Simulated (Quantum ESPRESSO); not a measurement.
# TiMo (Cmmm) in Quantum ESPRESSO: equation of state

Aim: energy against volume of TiMo in PBE, for its equilibrium volume and stiffness.

Everything below comes from runs of Quantum ESPRESSO 7.5. Logs are shortened: lines on timing, memory, paths and dates and some standing lists are left out, and cuts for length are marked.

### Step 1. Starting point

It takes space group Cmmm (No. 65, orthorhombic). The conventional cell has a = 3.187 Å, b = 4.721 Å, c = 4.251 Å, α = 90.00°, β = 90.00°, γ = 90.00°. Mo (site symmetry mmm) is surrounded by 4 Ti at 2.66 Å and 4 Mo at 2.85 Å. Ti (site symmetry mmm) is surrounded by 4 Mo at 2.66 Å and 4 Ti at 2.85 Å.

The cell comes from a database or a generator and needn't be the stable form of this composition.

### Step 2. Single point, PBE, 15.03 Å³/atom

The input, pw.in:

```
&CONTROL
  calculation = 'scf'
  prefix = 'pwscf'
  outdir = './tmp'
  pseudo_dir = './pseudo'
  tstress = .true.
  disk_io = 'nowf'
/
&SYSTEM
  ibrav = 0
  nat = 2
  ntyp = 2
  ecutwfc = 60
  ecutrho = 440
  nbnd = 20
  occupations = 'smearing'
  smearing = 'fd'
  degauss = 0.00367493
/
&ELECTRONS
  conv_thr = 4d-10
  electron_maxstep = 120
  mixing_beta = 0.5
/
ATOMIC_SPECIES
Mo    95.9500 Mo_ONCV_PBE-1.0.oncvpsp.upf
Ti    47.8670 ti_pbe_v1.4.uspp.F.UPF
CELL_PARAMETERS angstrom
   1.5610409944   -2.3122374295    0.0000000000
   1.5610409944    2.3122374295    0.0000000000
   0.0000000000    0.0000000000    4.1639477367
ATOMIC_POSITIONS crystal
Mo     0.0000000000    0.0000000000    0.0000000000
Ti     0.5000000000    0.5000000000    0.5000000000
K_POINTS automatic
10 10 6 0 0 0
```

Potentials or basis: SSSP 1.3 efficiency PBE.

Run with:

```bash
$ OMP_NUM_THREADS=1 pw.x -in pw.in > pw.out
```

pw.out:

```text
This program is part of the open-source Quantum ESPRESSO suite
     for quantum simulation of materials; please cite
         "P. Giannozzi et al., J. Phys.:Condens. Matter 21 395502 (2009);
         "P. Giannozzi et al., J. Phys.:Condens. Matter 29 465901 (2017);
         "P. Giannozzi et al., J. Chem. Phys. 152 154105 (2020);
     in publications or presentations arising from this work. More details at

     Message from routine setup:
     using ibrav=0 with symmetry is DISCOURAGED, use correct ibrav instead

     G-vector sticks info
     --------------------
     sticks:   dense  smooth     PW     G-vecs:    dense   smooth      PW
     Sum         899     487    161                31575    12713    2415

     Using Slab Decomposition

     bravais-lattice index     =            0
     lattice parameter (alat)  =       5.2721  a.u.
     unit-cell volume          =     202.8517 (a.u.)^3
     number of atoms/cell      =            2
     number of atomic types    =            2
     number of electrons       =        26.00
     number of Kohn-Sham states=           20
     kinetic-energy cutoff     =      60.0000  Ry
     charge density cutoff     =     440.0000  Ry
     scf convergence threshold =      4.0E-10
     mixing beta               =       0.5000
     number of iterations used =            8  plain     mixing
     Exchange-correlation=  SLA  PW   PBX  PBC
                           (   1   4   3   4   0   0   0)

     celldm(1)=   5.272062  celldm(2)=   0.000000  celldm(3)=   0.000000
     celldm(4)=   0.000000  celldm(5)=   0.000000  celldm(6)=   0.000000

     crystal axes: (cart. coord. in units of alat)
               a(1) = (   0.559542  -0.828802   0.000000 )
               a(2) = (   0.559542   0.828802   0.000000 )
               a(3) = (   0.000000   0.000000   1.492532 )

     reciprocal axes: (cart. coord. in units 2 pi/alat)
               b(1) = (  0.893588 -0.603280  0.000000 )
               b(2) = (  0.893588  0.603280 -0.000000 )
               b(3) = ( -0.000000  0.000000  0.670002 )

     PseudoPot. # 1 for Mo read from file:
     Mo_ONCV_PBE-1.0.oncvpsp.upf
     Pseudo is Norm-conserving, Zval = 14.0
     Generated using ONCVPSP code by D. R. Hamann
     Using radial grid of 1526 points,  6 beta functions with:
                l(1) =   0
                l(2) =   0
                l(3) =   1
                l(4) =   1
                l(5) =   2
                l(6) =   2

     PseudoPot. # 2 for Ti read from file:
     ti_pbe_v1.4.uspp.F.UPF
     Pseudo is Ultrasoft + core correction, Zval = 12.0
     Generated by new atomic code, or converted to UPF format
     Using radial grid of  851 points,  6 beta functions with:
                l(1) =   0
                l(2) =   0
                l(3) =   1
                l(4) =   1
                l(5) =   2
                l(6) =   2
     Q(r) pseudized with  6 coefficients,  rinner =    1.000   1.000   1.000
                                                       1.000   1.000

     atomic species   valence    mass     pseudopotential
     Mo               14.00    95.95000     Mo( 1.00)
     Ti               12.00    47.86700     Ti( 1.00)

      8 Sym. Ops., with inversion, found

   Cartesian axes

     site n.     atom                  positions (alat units)
         1        Mo     tau(   1) = (   0.0000000   0.0000000   0.0000000  )
         2        Ti     tau(   2) = (   0.5595420   0.0000000   0.7462660  )

     number of k points=   124  Fermi-Dirac smearing, width (Ry)=  0.0037

     Number of k-points >= 100: set verbosity='high' to print them.

     Dense  grid:    31575 G-vectors     FFT dimensions: (  36,  36,  54)

     Smooth grid:    12713 G-vectors     FFT dimensions: (  25,  25,  40)

     Check: negative core charge=   -0.000004

     Initial potential from superposition of free atoms

     starting charge      24.9990, renormalised to      26.0000

     negative rho (up, down):  1.030E-03 0.000E+00
     Starting wfcs are   20 randomized atomic wfcs

     Self-consistent Calculation

     iteration #  1     ecut=    60.00 Ry     beta= 0.50
     Davidson diagonalization with overlap
     ethr =  1.00E-02,  avg # of iterations =  3.2

     negative rho (up, down):  4.032E-04 0.000E+00

     total energy              =    -254.52026400 Ry
     estimated scf accuracy    <       3.26938032 Ry

     iteration #  2     ecut=    60.00 Ry     beta= 0.50
     Davidson diagonalization with overlap
     ethr =  1.00E-02,  avg # of iterations =  2.8

     negative rho (up, down):  4.882E-04 0.000E+00

     total energy              =    -255.70333158 Ry
     estimated scf accuracy    <      11.74469199 Ry

     iteration #  3     ecut=    60.00 Ry     beta= 0.50
     Davidson diagonalization with overlap
     ethr =  1.00E-02,  avg # of iterations =  2.0

     negative rho (up, down):  4.776E-04 0.000E+00

     total energy              =    -256.58710597 Ry
     estimated scf accuracy    <       1.02438260 Ry

     iteration #  4     ecut=    60.00 Ry     beta= 0.50
     Davidson diagonalization with overlap
     ethr =  3.94E-03,  avg # of iterations =  1.1

     negative rho (up, down):  5.573E-04 0.000E+00

     total energy              =    -256.34227162 Ry
     estimated scf accuracy    <       1.27862432 Ry

     iteration #  5     ecut=    60.00 Ry     beta= 0.50
     Davidson diagonalization with overlap
     ethr =  3.94E-03,  avg # of iterations =  1.4

     negative rho (up, down):  5.644E-04 0.000E+00

     total energy              =    -256.39402872 Ry
     estimated scf accuracy    <       0.09406575 Ry

     iteration #  6     ecut=    60.00 Ry     beta= 0.50
     Davidson diagonalization with overlap
     ethr =  3.62E-04,  avg # of iterations =  2.3

     negative rho (up, down):  5.442E-04 0.000E+00

     total energy              =    -256.40399596 Ry
     estimated scf accuracy    <       0.00420812 Ry

     iteration #  7     ecut=    60.00 Ry     beta= 0.50
     Davidson diagonalization with overlap
     ethr =  1.62E-05,  avg # of iterations =  2.9

     negative rho (up, down):  5.293E-04 0.000E+00

     total energy              =    -256.40404808 Ry
     estimated scf accuracy    <       0.00141942 Ry

     iteration #  8     ecut=    60.00 Ry     beta= 0.50
     Davidson diagonalization with overlap
     ethr =  5.46E-06,  avg # of iterations =  1.5

     negative rho (up, down):  5.207E-04 0.000E+00

     total energy              =    -256.40406916 Ry
     estimated scf accuracy    <       0.00017754 Ry

     iteration #  9     ecut=    60.00 Ry     beta= 0.50
     Davidson diagonalization with overlap
     ethr =  6.83E-07,  avg # of iterations =  2.0

     negative rho (up, down):  5.192E-04 0.000E+00

     total energy              =    -256.40410022 Ry
     estimated scf accuracy    <       0.00000431 Ry

     iteration # 10     ecut=    60.00 Ry     beta= 0.50
     Davidson diagonalization with overlap
     ethr =  1.66E-08,  avg # of iterations =  2.8

     negative rho (up, down):  5.203E-04 0.000E+00

     total energy              =    -256.40409364 Ry
     estimated scf accuracy    <       0.00003048 Ry

     iteration # 11     ecut=    60.00 Ry     beta= 0.50
     Davidson diagonalization with overlap
     ethr =  1.66E-08,  avg # of iterations =  2.6

     negative rho (up, down):  5.201E-04 0.000E+00

     total energy              =    -256.40409852 Ry
     estimated scf accuracy    <       0.00000403 Ry

     iteration # 12     ecut=    60.00 Ry     beta= 0.50
     Davidson diagonalization with overlap
     ethr =  1.55E-08,  avg # of iterations =  1.0

     negative rho (up, down):  5.200E-04 0.000E+00

     total energy              =    -256.40409863 Ry
     estimated scf accuracy    <       0.00000038 Ry

     iteration # 13     ecut=    60.00 Ry     beta= 0.50
     Davidson diagonalization with overlap
     ethr =  1.46E-09,  avg # of iterations =  1.6

     negative rho (up, down):  5.200E-04 0.000E+00

     total energy              =    -256.40409864 Ry
     estimated scf accuracy    <       0.00000004 Ry

     iteration # 14     ecut=    60.00 Ry     beta= 0.50
     Davidson diagonalization with overlap
     ethr =  1.54E-10,  avg # of iterations =  1.1

     negative rho (up, down):  5.200E-04 0.000E+00

     End of self-consistent calculation

     Number of k-points >= 100: set verbosity='high' to print the bands.

     the Fermi energy is    18.5702 ev

!    total energy              =    -256.40409865 Ry
     estimated scf accuracy    <          8.0E-11 Ry
     smearing contrib. (-TS)   =      -0.00116793 Ry
     internal energy E=F+TS    =    -256.40293072 Ry

     The total energy is F=E-TS. E is the sum of the following terms:
     one-electron contribution =     -53.32858253 Ry
     hartree contribution      =      40.49275978 Ry
     xc contribution           =     -33.88300720 Ry
     ewald contribution        =    -209.68410077 Ry

     convergence has been achieved in  14 iterations

     Computing stress (Cartesian axis) and pressure

     negative rho (up, down):  5.200E-04 0.000E+00
          total   stress  (Ry/bohr**3)                   (kbar)     P=      115.52
   0.00080178   0.00000000   0.00000000          117.95        0.00        0.00
   0.00000000   0.00067668   0.00000000            0.00       99.54        0.00
   0.00000000   0.00000000   0.00087746            0.00        0.00      129.08

=------------------------------------------------------------------------------=
   JOB DONE.
=------------------------------------------------------------------------------=
```

It took 68 s on 1 thread of Arm Neoverse V1, shared host; peak memory 0.2 GiB.

What came out:

| Item | Value |
| --- | --- |
| Free energy | -3488.5555 eV |
| Pressure | 11.6 GPa |
| Band gap on the k mesh | none (metal or under the smearing width) |

### Step 3. Single point, PBE, 15.35 Å³/atom

Edit pw.in of step 2 so:

```diff
@@ -28,5 +28,5 @@
 CELL_PARAMETERS angstrom
-   1.5610409944   -2.3122374295    0.0000000000
-   1.5610409944    2.3122374295    0.0000000000
-   0.0000000000    0.0000000000    4.1639477367
+   1.5720346031   -2.3285213281    0.0000000000
+   1.5720346031    2.3285213281    0.0000000000
+   0.0000000000    0.0000000000    4.1932722785
 ATOMIC_POSITIONS crystal
```

Potentials or basis: SSSP 1.3 efficiency PBE.

Run with:

```bash
$ OMP_NUM_THREADS=1 pw.x -in pw.in > pw.out
```

Run time: 98 s. Hardware: 1 thread of Arm Neoverse V1, shared host; peak memory 0.2 GiB.

Results (log left out):

* Free energy: -3488.5929 eV
* Pressure: 7.1 GPa
* Band gap on the k mesh: none (metal or under the smearing width)

### Step 4. Single point, PBE, 15.67 Å³/atom

Edit pw.in of step 3 so:

```diff
@@ -28,5 +28,5 @@
 CELL_PARAMETERS angstrom
-   1.5720346031   -2.3285213281    0.0000000000
-   1.5720346031    2.3285213281    0.0000000000
-   0.0000000000    0.0000000000    4.1932722785
+   1.5828765636   -2.3445806034    0.0000000000
+   1.5828765636    2.3445806034    0.0000000000
+   0.0000000000    0.0000000000    4.2221923116
 ATOMIC_POSITIONS crystal
```

Run with:

```bash
$ OMP_NUM_THREADS=1 pw.x -in pw.in > pw.out
```

It took 91 s on 1 thread of Arm Neoverse V1, shared host; peak memory 0.2 GiB.

Results (log left out):

| Property | Result |
| --- | --- |
| Free energy | -3488.6135 eV |
| Pressure | 3.2 GPa |
| Band gap on the k mesh | none (metal or under the smearing width) |

### Step 5. Single point, PBE, 15.99 Å³/atom

Edit pw.in of step 4 so:

```diff
@@ -28,5 +28,5 @@
 CELL_PARAMETERS angstrom
-   1.5828765636   -2.3445806034    0.0000000000
-   1.5828765636    2.3445806034    0.0000000000
-   0.0000000000    0.0000000000    4.2221923116
+   1.5935720000   -2.3604228448    0.0000000000
+   1.5935720000    2.3604228448    0.0000000000
+   0.0000000000    0.0000000000    4.2507215034
 ATOMIC_POSITIONS crystal
```

Run with:

```bash
$ OMP_NUM_THREADS=1 pw.x -in pw.in > pw.out
```

Wall time 1.7 min (1 thread of Arm Neoverse V1, shared host); peak memory 0.21 GiB.

The run converged. Its results:

* Free energy: -3488.6188 eV
* Pressure: -0.5 GPa
* Band gap on the k mesh: none (metal or under the smearing width)

### Step 6. Single point, PBE, 16.31 Å³/atom

Edit pw.in of step 5 so:

```diff
@@ -28,5 +28,5 @@
 CELL_PARAMETERS angstrom
-   1.5935720000   -2.3604228448    0.0000000000
-   1.5935720000    2.3604228448    0.0000000000
-   0.0000000000    0.0000000000    4.2507215034
+   1.6041257645   -2.3760552397    0.0000000000
+   1.6041257645    2.3760552397    0.0000000000
+   0.0000000000    0.0000000000    4.2788727973
 ATOMIC_POSITIONS crystal
```

Potentials or basis: SSSP 1.3 efficiency PBE.

Run with:

```bash
$ OMP_NUM_THREADS=1 pw.x -in pw.in > pw.out
```

Run time: 1.9 min. Hardware: 1 thread of Arm Neoverse V1, shared host; peak memory 0.21 GiB.

Results (log left out):

| Property | Result |
| --- | --- |
| Free energy | -3488.6104 eV |
| Pressure | -3.8 GPa |
| Band gap on the k mesh | none (metal or under the smearing width) |

### Step 7. Single point, PBE, 16.63 Å³/atom

Edit pw.in of step 6 so:

```diff
@@ -28,5 +28,5 @@
 CELL_PARAMETERS angstrom
-   1.6041257645   -2.3760552397    0.0000000000
-   1.6041257645    2.3760552397    0.0000000000
-   0.0000000000    0.0000000000    4.2788727973
+   1.6145424575   -2.3914846022    0.0000000000
+   1.6145424575    2.3914846022    0.0000000000
+   0.0000000000    0.0000000000    4.3066584642
 ATOMIC_POSITIONS crystal
```

Run with:

```bash
$ OMP_NUM_THREADS=1 pw.x -in pw.in > pw.out
```

Run time: 2.7 min. Hardware: 1 thread of Arm Neoverse V1, shared host; peak memory 0.22 GiB.

It converged, with:

| Property | Result |
| --- | --- |
| Free energy | -3488.5894 eV |
| Pressure | -6.8 GPa |
| Band gap on the k mesh | none (metal or under the smearing width) |

### Step 8. Single point, PBE, 16.95 Å³/atom

Edit pw.in of step 7 so:

```diff
@@ -28,5 +28,5 @@
 CELL_PARAMETERS angstrom
-   1.6145424575   -2.3914846022    0.0000000000
-   1.6145424575    2.3914846022    0.0000000000
-   0.0000000000    0.0000000000    4.3066584642
+   1.6248264447   -2.4067173989    0.0000000000
+   1.6248264447    2.4067173989    0.0000000000
+   0.0000000000    0.0000000000    4.3340901494
 ATOMIC_POSITIONS crystal
```

Run with:

```bash
$ OMP_NUM_THREADS=1 pw.x -in pw.in > pw.out
```

It took 1.9 min on 1 thread of Arm Neoverse V1, shared host; peak memory 0.22 GiB.

It converged, with:

- Free energy: -3488.5569 eV
- Pressure: -9.5 GPa
- Band gap on the k mesh: none (metal or under the smearing width)

### Step 9. Equation of state, PBE

Potentials or basis: SSSP 1.3 efficiency PBE.

This step only gathers the single runs of the series.

Results:

- Equilibrium volume: 15.95 Å³/atom
- Bulk modulus at fixed shape and positions: 175 GPa
- Pressure derivative of the bulk modulus: 3.8

Energy against volume, from the lowest point:
| volume (Å³/atom) | energy (meV/atom) |
| --- | --- |
| 15.030 | 31.68 |
| 15.350 | 12.99 |
| 15.669 | 2.69 |
| 15.989 | 0.00 |
| 16.309 | 4.23 |
| 16.629 | 14.74 |
| 16.948 | 30.95 |

Caveat: the cell was scaled at fixed shape and fractional positions, which overstates the stiffness of a crystal with free parameters, most of all of layers and chains.
